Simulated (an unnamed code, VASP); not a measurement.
# Two plane-wave programs on TiPt

```xyz
2
Lattice="3.2299 0.0000 0.0000 0.0000 3.2299 0.0000 0.0000 0.0000 3.2299" Properties=species:S:1:pos:R:3 pbc="T T T"
Ti    1.6149    1.6149    1.6149
Pt    0.0000    0.0000    0.0000
```

Alike in both runs: task single point; functional PBE; k mesh 14 × 14 × 14; occupations gaussian, width 0.1 eV; no spin polarisation.

|  | VASP | unnamed code |
| --- | --- | --- |
| version | VASP 6.6.1 | unnamed code |
| potentials or method | VASP PAW PBE potentials, release 64 (Ti_sv, Pt) | scalar-relativistic, plane waves, PAW |
| plane-wave cutoff (eV) | 520 | 420 |
| valence electrons in the cell | 22 | 30 |

VASP gave:

| Property | Result |
| --- | --- |
| gap on the k mesh at the Fermi level (eV) | none |
| pressure (GPa) | -7.9 |

Problem. Which values does the unnamed code return?

Solution. gap on the k mesh at the Fermi level (eV): none; pressure (GPa): -7.8.

A gap of «none» marks a metal or a gap that the smearing closes. The two sets of potentials don't hold the same shells in valence.

Spin-orbit coupling is left out, which matters for the levels of Pt.
